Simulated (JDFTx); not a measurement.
Cu3N:

```
CELL_PARAMETERS angstrom
3.80700 0.00000 0.00000
0.00000 3.80700 0.00000
0.00000 0.00000 3.80700
ATOMIC_POSITIONS crystal
Cu 0.00000 0.00000 0.50000
Cu 0.00000 0.50000 0.00000
Cu 0.50000 0.00000 0.00000
N 0.00000 0.00000 0.00000
```

Base run:

- Program: JDFTx 1.7.0 (patched build)
- Functional: RPBE
- Potentials or basis: PseudoDojo-SR-PBE-0.5-standard with smoothed tails
- Cutoff: 1252 eV
- Density cutoff: 10014 eV
- k mesh: 7 × 7 × 7
- Occupations: gaussian, width 0.05 eV
- Spin: no spin polarisation

Its results: band gap on the k mesh 0.96 eV, indirect (least direct gap 1.34 eV); pressure 5.9 GPa.

The run is repeated on the same cell with these changes: functional from RPBE to PBE; occupations from gaussian, width 0.05 eV to gaussian, width 0.011 eV. What comes out?

Band gap on the k mesh 0.97 eV, indirect (least direct gap 1.34 eV); pressure 1.9 GPa.

Caveats: an odd mesh through Γ misses points on the zone boundary, where band edges often lie; the potentials were made for another functional, which shifts forces and pressure (some runs).

Wall time of the runs with 4 atoms in the input: PBE single point, 3.1 min; RPBE single point, 3.3 min. They ran on one thread of Arm Neoverse V2. Launch command: `jdftx -c 1 -i Cu3N.in -o Cu3N.out`. This isn't a like-for-like benchmark. The hosts were shared with other jobs.
